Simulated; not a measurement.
Here is a calculation.

Contents of input.yaml:

```yaml
crystal:
  lattice:
    - [6.40523845, 0.0, 0.0]
    - [0.0, 6.40523845, 0.0]
    - [0.0, 0.0, 4.18432545]
  atoms:
    - { symbol: Ca, position: [0.0, 0.0, 0.0] }
    - { symbol: Ca, position: [0.5, 0.5, 0.5] }
    - { symbol: Cl, position: [0.19679613, 0.80320387, 0.5] }
    - { symbol: Cl, position: [0.30320387, 0.30320387, 0.0] }
    - { symbol: Cl, position: [0.80320387, 0.19679613, 0.5] }
    - { symbol: Cl, position: [0.69679613, 0.69679613, 0.0] }
hamiltonian:
  xc: pbesol
  pseudopotentials: { kind: paw }
  dispersion: d4
kpoints:
  mp_grid: { grid: [3, 3, 5] }
scf:
  occupations: { method: fermi_dirac, width: 0.05 }
output:
  forces: true
  stress: true
  eigenvalues: true
relax:
  f_tol: 0.01
  max_steps: 40
  cell: { stress_tol: 0.05 }
```

Potentials or basis: built-in PAW.

Launch:

```console
$ dft run input.yaml --threads 2 --pin off --max-ram 5632MiB --backend cpu --events-out ev --progress --plain --runs-dir out
```

Question: Estimate the band gap on the k mesh.

Answer: 5.24 eV, direct.

Question: What does it give for the space group after relaxing (to 0.05 Å)?

Answer: P4_2/mnm (No. 136).

Final structure:
```
CELL_PARAMETERS angstrom
6.30031 0.00000 0.00000
0.00000 6.30031 0.00000
0.00000 0.00000 4.11485
ATOMIC_POSITIONS crystal
Ca 0.00000 0.00000 0.00000
Ca 0.50000 0.50000 0.50000
Cl 0.19707 0.80293 0.50000
Cl 0.30293 0.30293 0.00000
Cl 0.80293 0.19707 0.50000
Cl 0.69707 0.69707 0.00000
```

Caveat: odd divisions of the mesh miss points on the zone boundary, where band edges often lie, so the gap on the mesh can be too wide; the plane-wave basis is chosen anew once the cell has moved, so the energies of steps on either side of that aren't comparable. A k mesh can miss the band edges.

The PBEsol+D4 cell relaxation behind this (6 atoms in its input) took 5.7 s of wall time on 2 threads of Arm Neoverse V2, with a peak memory of 0.41 GiB. The host was shared with other jobs. The program was a development build.
